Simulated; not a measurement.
Input, command and steps of a relaxation.

```yaml
crystal:
  lattice:
    - [0.0, 4.332550437, 4.332550437]
    - [4.332550437, 0.0, 4.332550437]
    - [4.332550437, 4.332550437, 0.0]
  atoms:
    - { symbol: Hf, position: [0.625, 0.625, 0.125] }
    - { symbol: Hf, position: [0.625, 0.625, 0.625] }
    - { symbol: Hf, position: [0.25, 0.25, 0.25] }
    - { symbol: Hf, position: [0.625, 0.125, 0.625] }
    - { symbol: Hf, position: [0.0, 0.0, 0.0] }
    - { symbol: Hf, position: [0.125, 0.625, 0.625] }
    - { symbol: "N", position: [0.8675338632, 0.8675338632, 0.3973984103] }
    - { symbol: "N", position: [0.8675338632, 0.3973984103, 0.8675338632] }
    - { symbol: "N", position: [0.3973984103, 0.8675338632, 0.8675338632] }
    - { symbol: "N", position: [0.8675338632, 0.8675338632, 0.8675338632] }
    - { symbol: "N", position: [0.3824661368, 0.3824661368, 0.3824661368] }
    - { symbol: "N", position: [0.8526015897, 0.3824661368, 0.3824661368] }
    - { symbol: "N", position: [0.3824661368, 0.3824661368, 0.8526015897] }
    - { symbol: "N", position: [0.3824661368, 0.8526015897, 0.3824661368] }
basis:
  ecutwfc: 500
kpoints:
  mp_grid: { grid: [6, 6, 6] }
hamiltonian:
  xc: r2scan
scf:
  occupations: { method: gaussian, width: 0.02 }
output:
  forces: true
  stress: true
  eigenvalues: true
relax:
  adjacent_minimum: "off"
  f_tol: 0.01
  max_steps: 30
```

```bash
dft run input.yaml --threads 4 --pin off --max-ram 10240MiB --backend cpu --events-out ev --progress --plain --runs-dir out
```

Level of theory: DFT r2SCAN, scalar-relativistic, plane waves, PAW.

The volume is held at 0.88 times that of the relaxed cell.

Of 3 frames 3 are shown, positions in Å and forces in eV/Å; the SCF threshold varies from step to step.

```xyz
14
Lattice="0.0000 4.3326 4.3326 4.3326 0.0000 4.3326 4.3326 4.3326 0.0000" Properties=species:S:1:pos:R:3:forces:R:3 pbc="T T T" step=1 free_energy_over_end_meV_per_atom=0.03
Hf    3.2494    3.2494    5.4157    0.0000    0.0000    0.0000
Hf    5.4157    5.4157    5.4157    0.0000    0.0000    0.0000
Hf    2.1663    2.1663    2.1663    0.0000    0.0000    0.0000
Hf    3.2494    5.4157    3.2494    0.0000    0.0000    0.0000
Hf    0.0000    0.0000    0.0000    0.0000    0.0000    0.0000
Hf    5.4157    3.2494    3.2494    0.0000    0.0000    0.0000
N     5.4804    5.4804    7.5173   -0.0383   -0.0383    0.0383
N     5.4804    7.5173    5.4804   -0.0383    0.0383   -0.0383
N     7.5173    5.4804    5.4804    0.0383   -0.0383   -0.0383
N     7.5173    7.5173    7.5173    0.0383    0.0383    0.0383
N     3.3141    3.3141    3.3141   -0.0383   -0.0383   -0.0383
N     3.3141    5.3510    5.3510   -0.0383    0.0383    0.0383
N     5.3510    5.3510    3.3141    0.0383    0.0383   -0.0383
N     5.3510    3.3141    5.3510    0.0383   -0.0383    0.0383
14
Lattice="0.0000 4.3326 4.3326 4.3326 0.0000 4.3326 4.3326 4.3326 0.0000" Properties=species:S:1:pos:R:3:forces:R:3 pbc="T T T" step=2 free_energy_over_end_meV_per_atom=0.00
Hf    3.2494    3.2494    5.4157    0.0000    0.0000    0.0000
Hf    5.4157    5.4157    5.4157    0.0000    0.0000    0.0000
Hf    2.1663    2.1663    2.1663    0.0000    0.0000    0.0000
Hf    3.2494    5.4157    3.2494    0.0000    0.0000    0.0000
Hf    0.0000    0.0000    0.0000    0.0000    0.0000    0.0000
Hf    5.4157    3.2494    3.2494    0.0000    0.0000    0.0000
N     5.4793    5.4793    7.5183    0.0105    0.0105   -0.0105
N     5.4793    7.5183    5.4793    0.0105   -0.0105    0.0105
N     7.5183    5.4793    5.4793   -0.0105    0.0105    0.0105
N     7.5183    7.5183    7.5183   -0.0105   -0.0105   -0.0105
N     3.3131    3.3131    3.3131    0.0105    0.0105    0.0105
N     3.3131    5.3520    5.3520    0.0105   -0.0105   -0.0105
N     5.3520    5.3520    3.3131   -0.0105   -0.0105    0.0105
N     5.3520    3.3131    5.3520   -0.0105    0.0105   -0.0105
14
Lattice="0.0000 4.3326 4.3326 4.3326 0.0000 4.3326 4.3326 4.3326 0.0000" Properties=species:S:1:pos:R:3:forces:R:3 pbc="T T T" step=3 free_energy_over_end_meV_per_atom=0.00
Hf    3.2494    3.2494    5.4157    0.0000    0.0000    0.0000
Hf    5.4157    5.4157    5.4157    0.0000    0.0000    0.0000
Hf    2.1663    2.1663    2.1663    0.0000    0.0000    0.0000
Hf    3.2494    5.4157    3.2494    0.0000    0.0000    0.0000
Hf    0.0000    0.0000    0.0000    0.0000    0.0000    0.0000
Hf    5.4157    3.2494    3.2494    0.0000    0.0000    0.0000
N     5.4796    5.4796    7.5181    0.0000    0.0000    0.0000
N     5.4796    7.5181    5.4796    0.0000    0.0000    0.0000
N     7.5181    5.4796    5.4796    0.0000    0.0000    0.0000
N     7.5181    7.5181    7.5181    0.0000    0.0000    0.0000
N     3.3133    3.3133    3.3133    0.0000    0.0000    0.0000
N     3.3133    5.3518    5.3518    0.0000    0.0000    0.0000
N     5.3518    5.3518    3.3133    0.0000    0.0000    0.0000
N     5.3518    3.3133    5.3518    0.0000    0.0000    0.0000
```

The run took 21 s on 4 threads of Oxide Virtual Turin-like Processor (Zen 5), with other jobs on the host, peak memory 1.3 GiB.

Spin–orbit coupling is left out, which can shift energies with elements as heavy as these.